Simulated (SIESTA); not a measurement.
# Mg5Se under changes of volume

One of the cells (23.475 Å³/atom); the others are scaled copies at fixed shape and fractional positions:

```
Se Mg
1.0
     5.42047   -1.72051    0.00000
     5.42047    1.72051    0.00000
    -2.39049    0.00000    7.55143
Se Mg
1 5
Direct
  0.58323 0.58323 0.70353
  0.27959 0.27959 0.67299
  0.95013 0.95013 0.45440
  0.65687 0.65687 0.29167
  0.33964 0.33964 0.10467
  0.02386 0.02386 0.93941
```

The cell comes from a database or a generator and needn't be the stable form of this composition.

| Quantity | Value |
| --- | --- |
| Program | SIESTA 5.4.2 |
| Functional | LDA |
| Potentials or basis | PseudoDojo 0.4 standard (LDA files) |
| Basis | DZP (energy shift 0.003 Ry; two zetas on semicore shells) |
| Grid cutoff | 800 Ry |
| Energy shift | 0.003 Ry |
| k mesh | 6 × 6 × 3 |
| Occupations | fermi-dirac, width 0.05 eV |
| Spin | no spin polarisation |

| volume (Å³/atom) | energy over the lowest point (meV/atom) | pressure (GPa) | largest force (eV/Å) |
| --- | --- | --- | --- |
| 22.066 | ? | ? | ? |
| 22.536 | 1.14 | 0.9 | 0.195 |
| 23.005 | 0.00 | 0.0 | 0.179 |
| 23.475 | 1.36 | -0.8 | 0.163 |
| 23.944 | 4.95 | -1.6 | 0.148 |
| 24.414 | 10.55 | -2.2 | 0.134 |
| 24.883 | 17.94 | -2.8 | 0.122 |

**Question.** What does the run at 22.066 Å³/atom give?

**Answer.** Energy over the lowest point 5.08 meV/atom; pressure 1.9 GPa; largest force 0.212 eV/Å.

Worked out: A Birch-Murnaghan fit of order 3 (a polynomial in V^(-2/3)) to the other rows has its minimum at 22.98 Å³/atom with B0 = V·E''(V) = 42 GPa and B' = 4.4 at fixed shape and positions, which overstates the stiffness. It gives 5.07 meV/atom at 22.066 Å³/atom, against the run's 5.08, and -dE/dV = 1.9 GPa, against 1.9.

Energies are extrapolated to zero smearing.

Caveats: the basis of atomic orbitals isn't converged, which shifts pressures, moduli and gaps.

Run times: 7 timed runs behind this (LDA single point; inputs of 6 atoms) took 85 to 96 s of wall time each (median 91 s), on one thread of Intel Xeon 6975P-C (Granite Rapids). Launch command of the longest: `siesta Mg5Se.fdf > Mg5Se.out 2>&1`. The hosts were shared with other jobs, which can slow a run.
